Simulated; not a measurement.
# VAu4 (I4/m): settings compared

Aim: see how the results for VAu4 move with the level of theory and the settings. Levels: PBEsol, PBE. Tasks: single point, relaxation of the atoms.

Program: an electronic-structure code. These are calculated values, not measurements. Logs are shortened: lines on timing, memory, paths and dates and some standing lists are left out, and cuts for length are marked.

### Step 1. The structure

The structure is tetragonal, space group I4/m (No. 87). The conventional cell has a = 6.491 Å, b = 6.491 Å, c = 4.030 Å, α = 90.00°, β = 90.00°, γ = 90.00°. Around Au (site symmetry m) lie 9 Au at 2.83 to 2.98 Å and 3 V at 2.86 to 2.90 Å. Around V (site symmetry 4/m) lie 12 Au at 2.86 to 2.90 Å.

The cell is a database's computed one.

### Step 2. Single point, PBEsol, collinear spin, ferromagnetic start

The input, input.yaml:

```yaml
crystal:
  lattice:
    - [-3.2455251747, 3.2455251747, 2.01502802]
    - [3.2455251747, -3.2455251747, 2.01502802]
    - [3.2455251747, 3.2455251747, -2.01502802]
  atoms:
    - { symbol: Au, position: [0.20474355, 0.60341642, 0.80815997] }
    - { symbol: Au, position: [0.79525645, 0.39658358, 0.19184003] }
    - { symbol: Au, position: [0.60341642, 0.79525645, 0.39867287] }
    - { symbol: Au, position: [0.39658358, 0.20474355, 0.60132713] }
    - { symbol: V, position: [0.0, 0.0, 0.0], spin: 2.0 }
hamiltonian:
  xc: pbesol
  pseudopotentials: { kind: paw }
magnetization:
  spin_polarized: true
kpoints:
  mp_grid: { grid: [6, 6, 6] }
scf:
  occupations: { method: fermi_dirac, width: 0.05 }
output:
  forces: true
  stress: true
  eigenvalues: true
```

Potentials or basis: built-in PAW.

The run is started by

```bash
dft run input.yaml --threads 2 --pin off --max-ram 5632MiB --backend cpu --events-out ev --progress --plain --runs-dir out
```

What it wrote:

```text
Warning: RAYON_NUM_THREADS=2 ignored (pool sized by the plan → 2); use --threads N
Engine: dft, aarch64-unknown-linux-gnu
Pseudopotentials: kind: paw
Pseudopotential: Au, paw, valence charge 19, recommended cutoff 420 eV (normal), Au.paw
Pseudopotential: V, paw, valence charge 13, recommended cutoff 420 eV (normal), V.paw
Functional definition: PBEsol
  exchange = pbesol_x
  correlation = pbesol_c
Crystal: 5 atoms, lattice volume = 84.901 Å³
Basis set: ecut = 420 eV, 1671 PW (Γ), exchange–correlation on 72×72×72 points (8 copies of the dense FFT grid, shifted against one another)
Bands: 55, of which v1, the nominal top of the filled ones, is band 45 counted from 1 (44 counted from 0)
Symmetry: 8 space group operations
Space group: I4/m (ITA 87), of the structure as read, at distance tolerance 4.4e-5 Å
Magnetic group: BNS 87.75 (UNI 735), of the structure as read, at distance tolerance 4.4e-5 Å
k-points: 36 of 216
Non-local potential: Au, projectors of the file, l = 0: 3, l = 1: 2, l = 2: 2, l = 3: 1
Non-local potential: V, projectors of the file, l = 0: 3, l = 1: 2, l = 2: 3, l = 3: 1
PAW form: soft (Blöchl's): semilocal exchange-correlation on the pseudo side does not see the compensation charge
PAW frozen core: Au, regenerated for the run's functional, and the local potential with it (the file was generated under x = pbe(κ = 0.804, μ = 0.2195149727645171), c = pbe(β = 0.06672455060314922))
PAW frozen core: V, regenerated for the run's functional, and the local potential with it (the file was generated under x = pbe(κ = 0.804, μ = 0.2195149727645171), c = pbe(β = 0.06672455060314922))
PAW one-centre angular grid: Au, 590 points (default); XC on 64 Gauss nodes
PAW one-centre angular grid: V, 590 points (default); XC on 64 Gauss nodes
Initial density: superposition of atomic densities (chi_scale 0.1, normalization cell, long waves kept (reshape's long-wave potential 0.00 eV rms))
Starting moments: Σ|m| = 2 μB on 1 of 5 sites
Initial wavefunctions: pseudopotential atomic-orbital guess
Functional: x = pbesol(κ = 0.804, μ = 0.12345679012345678), c = pbesol(β = 0.046)
SCF iter   1: F=—  HF=-54918.889785 eV  |F-HF|=—  |Δ(HF+E_count)|=         —  Δρ=1.05e-1 (↑1.05e-1 ↓7.56e-2)  dr2=4.56e1  dr2_m=5.69e-1  M=2.492 μB ∫|m|=2.777 μB  β_m=0.30  ethr=3.10e-3  ⟨swp⟩=5.0  Hψ=12160  notcnv=0  defer=28
Mixer restart at iter 1: flushing history
preconditioner: auto → Kerker (q_TF=auto, 2.750 Å⁻¹)  [metal: Δε(μ)=0.001 eV  Ē_g=7.671 eV  σ=0.050 eV  W_gap=0.00  n_scr=36 (ndim 8)  ℏωp=28.2 eV  f_vac=0.000  D(μ)=6.33/eV (n_scr^D=70)]
spin=Collinear: Kerker preconditioning applied to the charge; magnetization (m = ρ↑ − ρ↓) channel mixes plain (no charge-response kernel on spin).
SCF iter   2: F=—  HF=-54916.295658 eV  |F-HF|=—  |Δ(HF+E_count)|=    2.59e0  Δρ=4.84e-2 (↑4.84e-2 ↓4.42e-2)  dr2=1.52e1  dr2_m=3.45e-2  M=2.229 μB ∫|m|=2.474 μB  β_m=0.45  ethr=3.10e-3  ⟨swp⟩=2.9  Hψ=7343  notcnv=0  defer=211
SCF iter   3: F=—  HF=-54913.739484 eV  |F-HF|=—  |Δ(HF+E_count)|=    2.56e0  Δρ=1.38e-2 (↑1.38e-2 ↓1.25e-2)  dr2=1.27e0  dr2_m=6.40e-3  M=2.132 μB ∫|m|=2.358 μB  β_m=0.60  ethr=3.10e-3  ⟨swp⟩=3.0  Hψ=6728  notcnv=0  defer=211
SCF iter   4: F=—  HF=-54913.521195 eV  |F-HF|=—  |Δ(HF+E_count)|=   2.18e-1  Δρ=1.88e-2 (↑1.88e-2 ↓5.94e-3)  dr2=2.72e-1  dr2_m=7.65e-2  M=1.840 μB ∫|m|=2.083 μB  β_m=0.61  ethr=1.43e-3  ⟨swp⟩=2.1  Hψ=5266  notcnv=0  defer=201
SCF iter   5: F=—  HF=-54913.667355 eV  |F-HF|=—  |Δ(HF+E_count)|=   1.46e-1  Δρ=1.22e-2 (↑1.22e-2 ↓2.59e-3)  dr2=1.58e-1  dr2_m=3.19e-2  M=1.757 μB ∫|m|=1.994 μB  β_m=0.80  ethr=3.05e-4  ⟨swp⟩=2.1  Hψ=6830  notcnv=0  defer=196
SCF iter   6: F=—  HF=-54913.675997 eV  |F-HF|=—  |Δ(HF+E_count)|=   8.64e-3  Δρ=3.00e-3 (↑3.00e-3 ↓9.93e-4)  dr2=1.04e-2  dr2_m=1.70e-3  M=1.815 μB ∫|m|=2.050 μB  β_m=0.90  ethr=1.78e-4  ⟨swp⟩=2.5  Hψ=7585  notcnv=0  defer=196
SCF iter   7: F=—  HF=-54913.677917 eV  |F-HF|=—  |Δ(HF+E_count)|=   1.92e-3  Δρ=1.56e-3 (↑1.56e-3 ↓3.34e-4)  dr2=2.86e-3  dr2_m=5.71e-4  M=1.816 μB ∫|m|=2.052 μB  β_m=0.95  ethr=1.17e-5  ⟨swp⟩=2.1  Hψ=7021  notcnv=0  defer=195
SCF iter   8: F=—  HF=-54913.677801 eV  |F-HF|=—  |Δ(HF+E_count)|=   1.17e-4  Δρ=2.73e-4 (↑2.73e-4 ↓9.97e-5)  dr2=1.37e-4  dr2_m=1.36e-5  M=1.808 μB ∫|m|=2.044 μB  β_m=0.98  ethr=3.22e-6  ⟨swp⟩=1.9  Hψ=4108  notcnv=0  defer=195
SCF iter   9: F=—  HF=-54913.677782 eV  |F-HF|=—  |Δ(HF+E_count)|=   1.86e-5  Δρ=3.79e-5 (↑3.79e-5 ↓1.77e-5)  dr2=1.18e-6  dr2_m=2.97e-7  M=1.806 μB ∫|m|=2.041 μB  β_m=0.99  ethr=1.54e-7  ⟨swp⟩=1.8  Hψ=4271  notcnv=0  defer=195
SCF iter  10: F=—  HF=-54913.677782 eV  |F-HF|=—  |Δ(HF+E_count)|=   2.28e-7  Δρ=3.67e-5 (↑3.67e-5 ↓1.03e-5)  dr2=8.59e-7  dr2_m=3.72e-7  M=1.806 μB ∫|m|=2.041 μB  β_m=0.99  ethr=1.33e-9  ⟨swp⟩=2.0  Hψ=6942  notcnv=0  defer=195
SCF iter  11: F=—  HF=-54913.677782 eV  |F-HF|=—  |Δ(HF+E_count)|=   7.01e-9  Δρ=4.61e-6 (↑4.61e-6 ↓1.22e-6)  dr2=3.18e-8  dr2_m=3.12e-9  M=1.806 μB ∫|m|=2.041 μB  β_m=0.97  ethr=9.66e-10  ⟨swp⟩=2.0  Hψ=6934  notcnv=0  defer=195
SCF iter  12: F=-54913.677782 eV  HF=-54913.677782 eV  |F-HF|=3.07e-9  |Δ(HF+E_count)|=   2.75e-9  Δρ=1.52e-6 (↑1.52e-6 ↓4.13e-7)  dr2=3.47e-9  dr2_m=3.77e-10  M=1.806 μB ∫|m|=2.041 μB  ethr=3.57e-11  ⟨swp⟩=7.9  Hψ=13885  notcnv=0
SCF 1 converged in 12 iterations: F = -54913.677782 eV  dr2 = 3.47e-9
SCF converged after 12 iterations
Magnetization: 1.8059 μB (45.4030 up, 43.5970 down)
Absolute magnetization: 2.0527 μB (∫|ρ↑−ρ↓|, with the PAW one-centre terms)
Spin contamination: 0.1045 ħ² per cell (⟨S²⟩ above its minimum at these occupations)
Per-site moments (μB) at R_I (Å): [(-0.0034837085773130137, 1.1686780592242714), (-0.0034837085773134118, 1.1686780592242714), (-0.0034837085773133394, 1.1686780592242711), (-0.0034837085773133337, 1.1686780592242711), (1.7256705283697371, 1.1800688835870106)]
Free energy (F): -54913.677782 eV
Harris-Foulkes:  -54913.677782 eV  (|F-HF|=3.07e-9)
Internal energy: -54913.639619 eV  (E = F + TS)
E sigma→0 (E₀):  -54913.658701 eV
Entropy (-TS):   -0.038163 eV (-7.633 meV/atom)
Fermi energy:    19.218360 eV
--- Per-component energies (eV) ---
  E_band       = -1074.930189
  E_kinetic    = 2747.596084
  E_local      = -8045.439014  (includes V_loc(G=0)·N_el)
  E_nonlocal   = 264.188204
  E_hartree    = 3434.930968
  E_xc         = -1034.719260
  E_vxc        = -1261.820454  (∫ρ·V_xc dr)
  E_paw        = -39347.524027  (= ΣΔE_a)
  E_vpaw       = -1649.322047  (= ΣTr[D̂ρ^β])
  E_aug_tail   = 0.005980  (compensation charges beyond the density's cutoff)
  E_ewald      = -12934.066148
  E_core_change = 1.387595  (= ΣΔE_core)
  E_smearing   = -0.038163  (= −TS)
  E_closure    = 0.000000  (closes the sum)
  Σ components = -54913.677782   (vs F -54913.677782, Δ=0.00e0)
--- Forces (eV/Å), atoms counted from 1 ---
  atom   1  Au     0.02750351     0.08397035     0.00000000
  atom   2  Au    -0.02750351    -0.08397035    -0.00000000
  atom   3  Au    -0.08397035     0.02750351    -0.00000000
  atom   4  Au     0.08397035    -0.02750351     0.00000000
  atom   5  V      0.00000000    -0.00000000     0.00000000
  max |Σ_I F_I| component: 2.78e-17 eV/Å
--- Stress (GPa, compression-positive) ---
       -6.521902       0.000001       0.000000
       -0.000001      -6.521902       0.000000
        0.000000       0.000000      -6.481867
  P = ⅓ Tr σ = -6.5086 GPa (-65.086 kbar)
--- Band table (eV; the first three rows and the last of 72) ---
  k-point 0 ↑: bands = ["-86.6167", "-86.6057", "-86.6047", "-86.6047", "-45.7951", "-38.0730", "-38.0384", "-38.0316", "-38.0316", "-38.0261", "-38.0261", "-38.0026", "-37.9872", "-37.9530", "-37.9248", "-37.9065", "-37.9065", "-19.7476", "-19.7476", "-19.7200", "9.5763", "13.1348", "13.1348", "13.3893", "13.4906", "13.6425", "13.7128", "13.7139", "13.7139", "13.9757", "13.9757", "14.3364", "14.4537", "15.0901", "15.0901", "15.7957", "15.9050", "15.9050", "15.9394", "16.7993", "16.8543", "17.0112", "18.4233", "18.7826", "19.2852", "19.2852", "20.9118", "20.9118", "21.7562", "22.2423", "26.1885", "26.4306", "26.4306", "27.1733", "27.1733"]
[... 3 lines left out ...]
```

It took 15 s on 2 threads of Arm Neoverse V1, shared host; peak memory 0.55 GiB.

What came out:

| Property | Result |
| --- | --- |
| Free energy | -54913.6778 eV |
| Pressure | -6.5 GPa |
| Largest force | 0.088 eV/Å |
| Band gap on the k mesh | none (metal or under the smearing width) |
| Net moment | 1.81 μB per cell |
| Absolute moment | 2.05 μB per cell |
| Site moments | Au -0.00; V +1.73 μB |

Forces on the atoms (eV/Å):
```
Au   0.028  0.084  0.000
Au  -0.028 -0.084  0.000
Au  -0.084  0.028  0.000
Au   0.084 -0.028  0.000
V    0.000  0.000  0.000
```

Levels at points of the mesh, in eV from the Fermi level:
Spin up:
```tsv
k point	band 41	band 42	band 43	band 44	band 45	band 46	band 47	band 48	band 49	band 50
(0.00, 0.00, 0.00)	-2.36	-2.21	-0.80	-0.44	0.07	0.07	1.69	1.69	2.54	3.02
(0.00, 0.00, -0.50)	-2.52	-2.32	-0.53	-0.38	-0.19	0.20	0.35	0.86	3.16	3.75
(0.00, -0.50, 0.00)	-2.57	-1.81	-1.64	-1.04	-0.33	-0.20	0.09	0.36	1.48	2.51
(-0.50, -0.50, -0.50)	-2.40	-2.28	-1.87	-1.87	0.08	0.27	0.27	0.29	0.44	1.18
```
Spin down:
| k point | band 40 | band 41 | band 42 | band 43 | band 44 | band 45 | band 46 | band 47 | band 48 | band 49 |
| --- | --- | --- | --- | --- | --- | --- | --- | --- | --- | --- |
| (0.00, 0.00, 0.00) | -2.36 | -2.20 | -1.91 | 0.39 | 1.21 | 1.21 | 1.24 | 1.76 | 1.76 | 3.40 |
| (0.00, 0.00, -0.50) | -2.69 | -2.48 | -2.31 | 0.56 | 0.81 | 0.96 | 1.06 | 1.49 | 1.60 | 3.21 |
| (0.00, -0.50, 0.00) | -2.62 | -2.54 | -1.80 | -1.02 | -0.95 | 0.91 | 1.10 | 1.31 | 1.54 | 1.80 |
| (-0.50, -0.50, -0.50) | -2.36 | -2.36 | -2.12 | -1.85 | -1.85 | 1.27 | 1.46 | 1.50 | 1.50 | 1.76 |

Caveat: the PAW data sets come from PBE, with cores solved anew for the run's functional, which leaves a small shift of forces and pressure. Spin-orbit coupling is left out, which matters for the levels of Au.

### Step 3. Single point, PBEsol, collinear spin, ferromagnetic start

input.yaml is that of step 2.

Potentials or basis: built-in PAW.

The run is started by

```bash
dft run input.yaml --threads 2 --pin off --max-ram 5632MiB --backend cpu --events-out ev --progress --plain --runs-dir out
```

Run time: 15 s. Hardware: 2 threads of Arm Neoverse V1, shared host; peak memory 0.55 GiB.

Results (log left out):

* Free energy: -54913.6778 eV
* Pressure: -6.5 GPa
* Largest force: 0.088 eV/Å
* Band gap on the k mesh: none (metal or under the smearing width)
* Net moment: 1.81 μB per cell
* Absolute moment: 2.05 μB per cell
* Site moments: Au -0.00; V +1.73 μB

Forces in eV/Å, atoms in the order of the input:
```
Au   0.028  0.084  0.000
Au  -0.028 -0.084  0.000
Au  -0.084  0.028  0.000
Au   0.084 -0.028  0.000
V    0.000  0.000  0.000
```

Levels at points of the mesh, in eV from the Fermi level:
Spin up:
| k point | band 41 | band 42 | band 43 | band 44 | band 45 | band 46 | band 47 | band 48 | band 49 | band 50 |
| --- | --- | --- | --- | --- | --- | --- | --- | --- | --- | --- |
| (0.00, 0.00, 0.00) | -2.36 | -2.21 | -0.80 | -0.44 | 0.07 | 0.07 | 1.69 | 1.69 | 2.54 | 3.02 |
| (0.00, 0.00, -0.50) | -2.52 | -2.32 | -0.53 | -0.38 | -0.19 | 0.20 | 0.35 | 0.86 | 3.16 | 3.75 |
| (0.00, -0.50, 0.00) | -2.57 | -1.81 | -1.64 | -1.04 | -0.33 | -0.20 | 0.09 | 0.36 | 1.48 | 2.51 |
| (-0.50, -0.50, -0.50) | -2.40 | -2.28 | -1.87 | -1.87 | 0.08 | 0.27 | 0.27 | 0.29 | 0.44 | 1.18 |
Spin down:
| k point | band 41 | band 42 | band 43 | band 44 | band 45 | band 46 | band 47 | band 48 |
| --- | --- | --- | --- | --- | --- | --- | --- | --- |
| (0.00, 0.00, 0.00) | -2.20 | -1.91 | 0.39 | 1.21 | 1.21 | 1.24 | 1.76 | 1.76 |
| (0.00, 0.00, -0.50) | -2.48 | -2.31 | 0.56 | 0.81 | 0.96 | 1.06 | 1.49 | 1.60 |
| (0.00, -0.50, 0.00) | -2.54 | -1.80 | -1.02 | -0.95 | 0.91 | 1.10 | 1.31 | 1.54 |
| (-0.50, -0.50, -0.50) | -2.36 | -2.12 | -1.85 | -1.85 | 1.27 | 1.46 | 1.50 | 1.50 |

Caveat: the PAW data sets come from PBE, with cores solved anew for the run's functional, which leaves a small shift of forces and pressure.

### Step 4. Single point, PBEsol, collinear spin, ferromagnetic start

input.yaml is that of step 3.

The run is started by

```bash
dft run input.yaml --threads 2 --pin off --max-ram 5632MiB --backend cpu --events-out ev --progress --plain --runs-dir out
```

Wall time 16 s (2 threads of Arm Neoverse V1, shared host); peak memory 0.54 GiB.

The run converged. Its results:

- Free energy: -54913.6778 eV
- Pressure: -6.5 GPa
- Largest force: 0.088 eV/Å
- Band gap on the k mesh: none (metal or under the smearing width)
- Net moment: 1.81 μB per cell
- Absolute moment: 2.05 μB per cell
- Site moments: Au -0.00; V +1.73 μB

Forces on the atoms (eV/Å):
```
Au   0.028  0.084  0.000
Au  -0.028 -0.084  0.000
Au  -0.084  0.028  0.000
Au   0.084 -0.028  0.000
V    0.000  0.000  0.000
```

Levels at points of the mesh, in eV from the Fermi level:
Spin up:
| k point | band 41 | band 42 | band 43 | band 44 | band 45 | band 46 | band 47 | band 48 | band 49 | band 50 |
| --- | --- | --- | --- | --- | --- | --- | --- | --- | --- | --- |
| (0.00, 0.00, 0.00) | -2.36 | -2.21 | -0.80 | -0.44 | 0.07 | 0.07 | 1.69 | 1.69 | 2.54 | 3.02 |
| (0.00, 0.00, -0.50) | -2.52 | -2.32 | -0.53 | -0.38 | -0.19 | 0.20 | 0.35 | 0.86 | 3.16 | 3.75 |
| (0.00, -0.50, 0.00) | -2.57 | -1.81 | -1.64 | -1.04 | -0.33 | -0.20 | 0.09 | 0.36 | 1.48 | 2.51 |
| (-0.50, -0.50, -0.50) | -2.40 | -2.28 | -1.87 | -1.87 | 0.08 | 0.27 | 0.27 | 0.29 | 0.44 | 1.18 |
Spin down:
| k point | band 41 | band 42 | band 43 | band 44 | band 45 | band 46 | band 47 | band 48 |
| --- | --- | --- | --- | --- | --- | --- | --- | --- |
| (0.00, 0.00, 0.00) | -2.20 | -1.91 | 0.39 | 1.21 | 1.21 | 1.24 | 1.76 | 1.76 |
| (0.00, 0.00, -0.50) | -2.48 | -2.31 | 0.56 | 0.81 | 0.96 | 1.06 | 1.49 | 1.60 |
| (0.00, -0.50, 0.00) | -2.54 | -1.80 | -1.02 | -0.95 | 0.91 | 1.10 | 1.31 | 1.54 |
| (-0.50, -0.50, -0.50) | -2.36 | -2.12 | -1.85 | -1.85 | 1.27 | 1.46 | 1.50 | 1.50 |

Caveat: the PAW data sets come from PBE, with cores solved anew for the run's functional, which leaves a small shift of forces and pressure. Spin-orbit coupling is left out, which matters for the levels of Au.

### Step 5. Relaxation of the atoms, PBE, collinear spin, ferromagnetic start (strained by -2 %)

Edit input.yaml of step 4 so:

```diff
@@ -2,5 +2,5 @@
   lattice:
-    - [-3.2455251747, 3.2455251747, 2.01502802]
-    - [3.2455251747, -3.2455251747, 2.01502802]
-    - [3.2455251747, 3.2455251747, -2.01502802]
+    - [-3.1806146712, 3.1806146712, 2.01502802]
+    - [3.1806146712, -3.1806146712, 2.01502802]
+    - [3.1806146712, 3.1806146712, -2.01502802]
   atoms:
@@ -12,3 +12,3 @@
 hamiltonian:
-  xc: pbesol
+  xc: pbe
   pseudopotentials: { kind: paw }
@@ -24 +24,8 @@
   eigenvalues: true
+  write_density: true
+  write_potential: true
+  elf: true
+  volumetric_format: npy
+relax:
+  f_tol: 0.01
+  max_steps: 40
```

The run is started by

```bash
dft run input.yaml --threads 2 --pin off --max-ram 5632MiB --backend cpu --events-out ev --progress --plain --runs-dir out
```

Wall time 64 s (2 threads of Arm Neoverse V2, shared host); peak memory 0.55 GiB.

Results (log left out):

| Quantity | Value |
| --- | --- |
| Free energy | -55509.6498 eV |
| Energy gained by relaxing | 0.1 meV/atom |
| Ionic steps | 3 |
| Pressure after relaxing | 8.4 GPa |
| Largest force after relaxing | 0.004 eV/Å |
| Band gap on the k mesh | none (metal or under the smearing width) |
| Net moment | 1.71 μB per cell |
| Absolute moment | 1.96 μB per cell |
| Site moments | Au -0.00; V +1.64 μB |

Forces on the atoms (eV/Å):
```
Au   0.004  0.001  0.000
Au  -0.004 -0.001  0.000
Au  -0.001  0.004  0.000
Au   0.001 -0.004  0.000
V    0.000  0.000  0.000
```

Stress tensor (GPa, compression positive):
```
8.71 0.00 0.00
0.00 8.71 0.00
0.00 0.00 7.77
```

Step by step:
| step | energy change (eV) | largest force (eV/Å) |
| --- | --- | --- |
| 1 | 0.0000 | 0.0414 |
| 2 | 0.0000 | 0.0414 |
| 3 | -0.0003 | 0.0039 |

Final structure:
```cif
data_structure
_symmetry_space_group_name_H-M 'P 1'
_symmetry_Int_Tables_number 1
_cell_length_a 4.9288
_cell_length_b 4.9288
_cell_length_c 4.9288
_cell_angle_alpha 99.622
_cell_angle_beta 99.622
_cell_angle_gamma 131.738
_cell_volume 81.54
loop_
_atom_site_label
_atom_site_type_symbol
_atom_site_fract_x
_atom_site_fract_y
_atom_site_fract_z
_atom_site_occupancy
Au1 Au 0.20488 0.60396 0.80884 1
Au2 Au 0.79512 0.39604 0.19116 1
Au3 Au 0.60396 0.79512 0.39908 1
Au4 Au 0.39604 0.20488 0.60092 1
V1 V 0.00000 0.00000 0.00000 1
```

Levels at points of the mesh, in eV from the Fermi level:
Spin up:
```tsv
k point	band 42	band 43	band 44	band 45	band 46	band 47	band 48	band 49
(0.00, 0.00, 0.00)	-2.30	-0.88	-0.49	0.08	0.08	1.94	1.94	2.83
(0.00, 0.00, -0.50)	-2.41	-0.57	-0.40	-0.21	0.27	0.40	0.96	3.44
(0.00, -0.50, 0.00)	-1.88	-1.68	-1.15	-0.39	-0.21	0.16	0.38	1.56
(-0.50, -0.50, -0.50)	-2.35	-1.88	-1.88	0.05	0.32	0.32	0.32	0.51
```
Spin down:
```tsv
k point	band 41	band 42	band 43	band 44	band 45	band 46	band 47	band 48
(0.00, 0.00, 0.00)	-2.29	-2.05	0.33	1.13	1.13	1.27	2.00	2.00
(0.00, 0.00, -0.50)	-2.58	-2.40	0.53	0.70	1.03	1.08	1.45	1.55
(0.00, -0.50, 0.00)	-2.66	-1.86	-1.09	-1.07	0.85	1.06	1.28	1.61
(-0.50, -0.50, -0.50)	-2.46	-2.19	-1.86	-1.86	0.99	1.38	1.45	1.45
```

Caveat: the thresholds are loose for stress. The run has no spin-orbit coupling, so splittings on Au are missing.
